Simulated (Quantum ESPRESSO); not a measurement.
# NaTiO2 (R-3m) in Quantum ESPRESSO: further runs

One crystal, NaTiO2, is run at these levels: PBEsol, PBEsol+U; tasks: projected density of states.

Program: Quantum ESPRESSO 7.5. These are calculated values, not measurements. Logs are shortened: lines on timing, memory, paths and dates and some standing lists are left out, and cuts for length are marked.

### Step 1. The crystal as given

Symmetry: R-3m, No. 166, trigonal system. The conventional cell has a = 3.013 Å, b = 3.013 Å, c = 16.197 Å, α = 90.00°, β = 90.00°, γ = 120.00°. Ti (site symmetry -3m) is surrounded by 6 O at 2.07 Å. Na (site symmetry -3m) is surrounded by 6 O at 2.35 Å. O (site symmetry 3m) is surrounded by 3 Ti at 2.07 Å and 3 Na at 2.35 Å.

The cell comes from a database or a generator and needn't be the stable form of this composition.

### Step 2. Projected density of states, PBEsol

Input file pw.in:

```
&CONTROL
  calculation = 'scf'
  prefix = 'pwscf'
  outdir = './tmp'
  pseudo_dir = './pseudo'
  tprnfor = .true.
  tstress = .true.
  disk_io = 'low'
/
&SYSTEM
  ibrav = 0
  celldm(1) = 8
  nat = 4
  ntyp = 3
  ecutwfc = 45
  ecutrho = 360
  nbnd = 24
  occupations = 'smearing'
  smearing = 'fd'
  degauss = 0.00367493
/
&ELECTRONS
  conv_thr = 8d-10
  electron_maxstep = 120
  mixing_beta = 0.5
/
ATOMIC_SPECIES
Ti    47.8670 ti_pbesol_v1.4.uspp.F.UPF
Na    22.9898 na_pbesol_v1.5.uspp.F.UPF
O     15.9990 o_pbesol_v1.2.uspp.F.UPF
CELL_PARAMETERS alat
  0.3558806527754   0.2054677906754   1.2753396637647
 -0.3558806527754   0.2054677906754   1.2753396637647
  0.0000000000000  -0.4109355813508   1.2753396637647
ATOMIC_POSITIONS crystal
Ti     0.5000000000    0.5000000000    0.5000000000
Na     0.0000000000    0.0000000000    0.0000000000
O      0.2361963900    0.2361963900    0.2361963900
O      0.7638036100    0.7638036100    0.7638036100
K_POINTS automatic
8 8 8 0 0 0
```

Input file nscf.in:

```
&CONTROL
  calculation = 'nscf'
  prefix = 'pwscf'
  outdir = './tmp'
  pseudo_dir = './pseudo'
  disk_io = 'low'
/
&SYSTEM
  ibrav = 0
  celldm(1) = 8
  nat = 4
  ntyp = 3
  ecutwfc = 45
  ecutrho = 360
  nbnd = 24
  occupations = 'tetrahedra_opt'
/
&ELECTRONS
  conv_thr = 1d-08
  electron_maxstep = 120
  mixing_beta = 0.5
  startingwfc = 'random'
/
ATOMIC_SPECIES
Ti    47.8670 ti_pbesol_v1.4.uspp.F.UPF
Na    22.9898 na_pbesol_v1.5.uspp.F.UPF
O     15.9990 o_pbesol_v1.2.uspp.F.UPF
CELL_PARAMETERS alat
  0.3558806527754   0.2054677906754   1.2753396637647
 -0.3558806527754   0.2054677906754   1.2753396637647
  0.0000000000000  -0.4109355813508   1.2753396637647
ATOMIC_POSITIONS crystal
Ti     0.5000000000    0.5000000000    0.5000000000
Na     0.0000000000    0.0000000000    0.0000000000
O      0.2361963900    0.2361963900    0.2361963900
O      0.7638036100    0.7638036100    0.7638036100
K_POINTS automatic
12 12 12 0 0 0
```

Input file projwfc.in:

```
&PROJWFC
  prefix = 'pwscf'
  outdir = './tmp'
  filpdos = 'p'
  Emin = -3
  Emax = 22
  DeltaE = 0.05
/
```

Potentials or basis: GBRV 1.5 PBEsol.

Run with:

```
$ OMP_NUM_THREADS=1 mpirun -n 2 pw.x -nk 2 -in pw.in > pw.out
$ OMP_NUM_THREADS=1 mpirun -n 2 pw.x -nk 2 -in nscf.in > nscf.out
$ OMP_NUM_THREADS=1 mpirun -n 1 projwfc.x -in projwfc.in > projwfc.out
```

pw.out:

```text
This program is part of the open-source Quantum ESPRESSO suite
     for quantum simulation of materials; please cite
[... 6 lines left out ...]
     using ibrav=0 with symmetry is DISCOURAGED, use correct ibrav instead

     K-points division:     npool     =       2
     Subspace diagonalization in iterative solution of the eigenvalue problem:
     a serial algorithm will be used

     G-vector sticks info
     --------------------
     sticks:   dense  smooth     PW     G-vecs:    dense   smooth      PW
     Sum        1691     841    287                33025    11647    2317

     Using Slab Decomposition

     bravais-lattice index     =            0
     lattice parameter (alat)  =       8.0000  a.u.
     unit-cell volume          =     286.4806 (a.u.)^3
     number of atoms/cell      =            4
     number of atomic types    =            3
     number of electrons       =        33.00
     number of Kohn-Sham states=           24
     kinetic-energy cutoff     =      45.0000  Ry
     charge density cutoff     =     360.0000  Ry
     scf convergence threshold =      8.0E-10
     mixing beta               =       0.5000
     number of iterations used =            8  plain     mixing
     Exchange-correlation= SLA  PW   PSX  PSC
                           (   1   4  10   8   0   0   0)

     celldm(1)=   8.000000  celldm(2)=   0.000000  celldm(3)=   0.000000
     celldm(4)=   0.000000  celldm(5)=   0.000000  celldm(6)=   0.000000

     crystal axes: (cart. coord. in units of alat)
               a(1) = (   0.355881   0.205468   1.275340 )
               a(2) = (  -0.355881   0.205468   1.275340 )
               a(3) = (   0.000000  -0.410936   1.275340 )

     reciprocal axes: (cart. coord. in units 2 pi/alat)
               b(1) = (  1.404965  0.811157  0.261368 )
               b(2) = ( -1.404965  0.811157  0.261368 )
               b(3) = (  0.000000 -1.622314  0.261368 )

     PseudoPot. # 1 for Ti read from file:
     ti_pbesol_v1.4.uspp.F.UPF
     Pseudo is Ultrasoft + core correction, Zval = 12.0
     Generated by new atomic code, or converted to UPF format
     Using radial grid of  851 points,  6 beta functions with:
                l(1) =   0
                l(2) =   0
                l(3) =   1
                l(4) =   1
                l(5) =   2
                l(6) =   2
     Q(r) pseudized with  6 coefficients,  rinner =    1.000   1.000   1.000
                                                       1.000   1.000

     PseudoPot. # 2 for Na read from file:
     na_pbesol_v1.5.uspp.F.UPF
     Pseudo is Ultrasoft, Zval =  9.0
     Generated by new atomic code, or converted to UPF format
     Using radial grid of  819 points,  5 beta functions with:
                l(1) =   0
                l(2) =   0
                l(3) =   1
                l(4) =   1
                l(5) =   2
     Q(r) pseudized with  8 coefficients,  rinner =    1.250   1.250   1.250
                                                       1.250   1.250

     PseudoPot. # 3 for O  read from file:
     o_pbesol_v1.2.uspp.F.UPF
     Pseudo is Ultrasoft + core correction, Zval =  6.0
     Generated by new atomic code, or converted to UPF format
     Using radial grid of  737 points,  5 beta functions with:
                l(1) =   0
                l(2) =   0
                l(3) =   1
                l(4) =   1
                l(5) =   2
     Q(r) pseudized with  8 coefficients,  rinner =    0.900   0.900   0.900
                                                       0.900   0.900

     atomic species   valence    mass     pseudopotential
     Ti               12.00    47.86700     Ti( 1.00)
     Na                9.00    22.98980     Na( 1.00)
     O                 6.00    15.99900     O ( 1.00)

     12 Sym. Ops., with inversion, found

   Cartesian axes

     site n.     atom                  positions (alat units)
         1        Ti     tau(   1) = (   0.0000000   0.0000000   1.9130095  )
         2        Na     tau(   2) = (   0.0000000   0.0000000   0.0000000  )
         3        O      tau(   3) = (  -0.0000000  -0.0000000   0.9036919  )
         4        O      tau(   4) = (  -0.0000000   0.0000000   2.9223271  )

     number of k points=    65  Fermi-Dirac smearing, width (Ry)=  0.0037
                       cart. coord. in units 2pi/alat
        k(    1) = (   0.0000000   0.0000000   0.0000000), wk =   0.0039062
        k(    2) = (   0.0000000  -0.2027893   0.0326710), wk =   0.0234375
        k(    3) = (   0.0000000  -0.4055786   0.0653421), wk =   0.0234375
        k(    4) = (   0.0000000  -0.6083679   0.0980131), wk =   0.0234375
        k(    5) = (   0.0000000   0.8111571  -0.1306841), wk =   0.0117188
        k(    6) = (  -0.1756207  -0.1013946   0.0653421), wk =   0.0234375
[... 57 lines left out ...]
        k(   64) = (   1.2293447   0.5069732  -0.1306841), wk =   0.0234375
        k(   65) = (   0.0000000   0.0000000  -0.3920524), wk =   0.0039062

     Dense  grid:    33025 G-vectors     FFT dimensions: (  72,  72,  72)

     Smooth grid:    11647 G-vectors     FFT dimensions: (  45,  45,  45)

     Check: negative core charge=   -0.000010

     Initial potential from superposition of free atoms

     starting charge      31.9935, renormalised to      33.0000

     negative rho (up, down):  9.947E-04 0.000E+00
     Starting wfcs are   23 randomized atomic wfcs +    1 random wfcs

     Self-consistent Calculation

     iteration #  1     ecut=    45.00 Ry     beta= 0.50
     Davidson diagonalization with overlap
     ethr =  1.00E-02,  avg # of iterations =  5.0

     negative rho (up, down):  8.745E-04 0.000E+00

     total energy              =    -279.07504219 Ry
     estimated scf accuracy    <       0.57877970 Ry

     iteration #  2     ecut=    45.00 Ry     beta= 0.50
     Davidson diagonalization with overlap
     ethr =  1.75E-03,  avg # of iterations =  2.4

     negative rho (up, down):  7.495E-04 0.000E+00

     total energy              =    -279.18977867 Ry
     estimated scf accuracy    <       0.08768933 Ry
[... 55 lines left out ...]
     iteration #  9     ecut=    45.00 Ry     beta= 0.50
     Davidson diagonalization with overlap
     ethr =  3.03E-11,  avg # of iterations =  2.0

     negative rho (up, down):  6.871E-04 0.000E+00

     total energy              =    -279.21245102 Ry
     estimated scf accuracy    <          1.2E-09 Ry

     iteration # 10     ecut=    45.00 Ry     beta= 0.50
     Davidson diagonalization with overlap
     ethr =  3.64E-12,  avg # of iterations =  2.5

     negative rho (up, down):  6.871E-04 0.000E+00

     End of self-consistent calculation

          k = 0.0000 0.0000 0.0000 (  1443 PWs)   bands (ev):

   -46.5629 -40.6979 -22.9311 -22.7633 -22.7633 -12.8776 -12.7201 -12.7201
    -8.8811  -7.5539   3.8175   5.6291   5.6291   7.3484   7.8010   7.8010
    11.7160  11.7160  12.3504  13.4938  14.5699  14.5699  17.4074  19.4382

          k = 0.0000-0.2028 0.0327 (  1453 PWs)   bands (ev):

   -46.5535 -40.6944 -22.9123 -22.8405 -22.7784 -12.8633 -12.7630 -12.7277
    -8.7065  -7.6094   4.0745   5.3512   5.7119   7.0549   7.5068   7.5778
    11.6769  11.9725  12.4150  13.9294  14.5238  14.5813  18.1668  19.6230

          k = 0.0000-0.4056 0.0653 (  1458 PWs)   bands (ev):

   -46.5307 -40.6860 -23.0243 -22.8649 -22.8147 -12.8643 -12.8252 -12.7459
    -8.3063  -7.7149   4.5911   5.1155   5.7004   5.8631   7.1918   7.4260
    11.4557  12.4638  12.6778  13.8889  14.6636  15.8855  18.9906  20.2923
[... 223 lines left out ...]
          k = 0.8781 0.3042-0.1960 (  1458 PWs)   bands (ev):

   -46.4983 -40.6741 -23.2315 -22.9096 -22.7994 -12.9694 -12.7952 -12.7706
    -8.0005  -7.5865   4.0430   5.0170   5.8196   6.0780   6.5405   6.9067
    11.1920  12.6948  13.0239  14.7223  14.7582  17.3726  19.5723  20.5373

          k = 0.8781 0.1014-0.1634 (  1470 PWs)   bands (ev):

   -46.4916 -40.6716 -23.1744 -23.0312 -22.7868 -12.9376 -12.8601 -12.7606
    -7.8363  -7.6608   4.4894   4.9571   5.5936   5.9740   6.1811   6.6669
    11.8478  12.6237  12.6909  14.6584  14.8140  18.2758  19.4141  21.3705

          k = 0.8781-0.1014-0.1307 (  1474 PWs)   bands (ev):

   -46.4916 -40.6716 -23.1742 -23.0312 -22.7866 -12.9394 -12.8597 -12.7613
    -7.8171  -7.6785   4.6834   4.8253   5.5315   6.1286   6.1823   6.4419
    11.9852  12.5856  12.7128  14.6220  14.7816  18.8413  18.9612  20.8958

          k = 0.7025 0.4056-0.1634 (  1465 PWs)   bands (ev):

   -46.4983 -40.6741 -23.2732 -22.8655 -22.7990 -12.9925 -12.7715 -12.7701
    -8.0738  -7.5111   3.7805   5.1639   5.8623   5.9465   6.8015   6.9924
    10.8446  12.9885  13.0643  14.8336  14.9123  17.0007  19.1981  20.5774

          k = 0.7025 0.2028-0.1307 (  1468 PWs)   bands (ev):

   -46.4983 -40.6741 -23.2314 -22.9096 -22.7993 -12.9705 -12.7955 -12.7706
    -7.9800  -7.6079   4.0980   5.0994   5.8253   5.9578   6.5512   6.7869
    11.2895  12.7400  13.0179  14.6645  14.8694  17.3912  19.3026  20.8554

          k = 0.5269 0.3042-0.0980 (  1457 PWs)   bands (ev):
[... 107 lines left out ...]
          k = 1.2293 0.5070-0.1307 (  1456 PWs)   bands (ev):

   -46.5374 -40.6885 -22.9617 -22.8806 -22.8118 -12.8494 -12.8265 -12.7448
    -8.2744  -7.8331   4.6499   5.0477   5.7574   6.4210   7.0457   7.2188
    11.7144  11.9358  12.7291  13.7030  14.5398  16.7126  17.6642  20.9332

          k = 0.0000 0.0000-0.3921 (  1426 PWs)   bands (ev):

   -46.5629 -40.6980 -22.9301 -22.7633 -22.7633 -12.9047 -12.7201 -12.7201
    -8.6372  -7.8051   4.6011   5.6691   5.6691   6.0836   7.7270   7.7270
    11.7297  11.7297  12.4042  14.6189  14.6189  15.3148  16.0727  18.9566

     the Fermi energy is    11.5295 ev

!    total energy              =    -279.21245102 Ry
     estimated scf accuracy    <          1.6E-10 Ry
     smearing contrib. (-TS)   =      -0.00130612 Ry
     internal energy E=F+TS    =    -279.21114490 Ry

     The total energy is F=E-TS. E is the sum of the following terms:
     one-electron contribution =    -115.16000980 Ry
     hartree contribution      =      73.35925877 Ry
     xc contribution           =     -46.60710958 Ry
     ewald contribution        =    -190.80328428 Ry

     convergence has been achieved in  10 iterations

     negative rho (up, down):  6.871E-04 0.000E+00

     Forces acting on atoms (cartesian axes, Ry/au):

     atom    1 type  1   force =     0.00000000   -0.00000000   -0.00000000
     atom    2 type  2   force =     0.00000000   -0.00000000   -0.00000000
     atom    3 type  3   force =     0.00000000   -0.00000000   -0.00170973
     atom    4 type  3   force =     0.00000000    0.00000000    0.00170973

     Total force =     0.002418     Total SCF correction =     0.000007

     Computing stress (Cartesian axis) and pressure

     negative rho (up, down):  6.871E-04 0.000E+00
          total   stress  (Ry/bohr**3)                   (kbar)     P=      -33.62
  -0.00039718   0.00000000   0.00000000          -58.43        0.00        0.00
  -0.00000000  -0.00039718   0.00000000           -0.00      -58.43        0.00
   0.00000000  -0.00000000   0.00010868            0.00       -0.00       15.99

=------------------------------------------------------------------------------=
   JOB DONE.
=------------------------------------------------------------------------------=
```

Wall time 2.2 min (2 MPI ranks of Arm Neoverse V2, shared host); peak memory 0.32 GiB.

What came out:

- Free energy: -3798.8789 eV
- Pressure: -3.4 GPa
- Largest force: 0.044 eV/Å
- Band gap on the k mesh: none (metal or under the smearing width)
- Loewdin charges: Ti +1.31; Na +0.72; O -0.92 e

Forces in eV/Å, atoms in the order of the input:
```
Ti   0.000  0.000  0.000
Na   0.000  0.000  0.000
O    0.000  0.000 -0.044
O    0.000  0.000  0.044
```

States per cell in windows of 1 eV (zero at the Fermi level; states under -8 eV left out):
| from (eV) | total | Ti#1 d wfc4 | O#3 p wfc2 | O#4 p wfc2 | Na#2 s wfc3 | Ti#1 s wfc3 | O#3 s wfc1 |
| --- | --- | --- | --- | --- | --- | --- | --- |
| -8.0 | 1.26 | 0.18 | 0.45 | 0.45 | 0.05 | 0.09 | 0.01 |
| -7.0 | 3.02 | 0.38 | 1.19 | 1.19 | 0.07 | 0.09 | 0.02 |
| -6.0 | 4.20 | 0.63 | 1.71 | 1.71 | 0.02 | 0.04 | 0.01 |
| -5.0 | 3.27 | 0.11 | 1.53 | 1.53 | 0.02 | 0.01 | 0.01 |
| -4.0 | 0.13 | 0.00 | 0.06 | 0.06 | 0.00 | 0.00 | 0.00 |
| -3.0 | 0.00 | 0.00 | 0.00 | 0.00 | 0.00 | 0.00 | 0.00 |
| -2.0 | 0.00 | 0.00 | 0.00 | 0.00 | 0.00 | 0.00 | 0.00 |
| -1.0 | 0.95 | 0.79 | 0.06 | 0.06 | 0.01 | 0.01 | 0.00 |
| 0.0 | 2.71 | 2.36 | 0.13 | 0.13 | 0.01 | 0.01 | 0.00 |
| 1.0 | 2.15 | 1.96 | 0.08 | 0.08 | 0.01 | 0.00 | 0.00 |
| 2.0 | 1.59 | 1.04 | 0.10 | 0.10 | 0.19 | 0.01 | 0.06 |
| 3.0 | 2.57 | 1.83 | 0.26 | 0.26 | 0.08 | 0.02 | 0.04 |
| 4.0 | 0.38 | 0.05 | 0.04 | 0.04 | 0.17 | 0.03 | 0.02 |
| 5.0 | 0.86 | 0.06 | 0.05 | 0.05 | 0.36 | 0.08 | 0.02 |
| 6.0 | 0.87 | 0.03 | 0.03 | 0.03 | 0.20 | 0.13 | 0.01 |
| 7.0 | 1.41 | 0.02 | 0.04 | 0.04 | 0.22 | 0.22 | 0.01 |

Caveat: an odd number of electrons without spin polarisation forces a metal; a magnetic or distorted state may lie lower; semilocal functionals often make such compounds metallic where correlation or magnetic order opens a gap, which also shifts bond lengths.

[end of part 1 of 2]
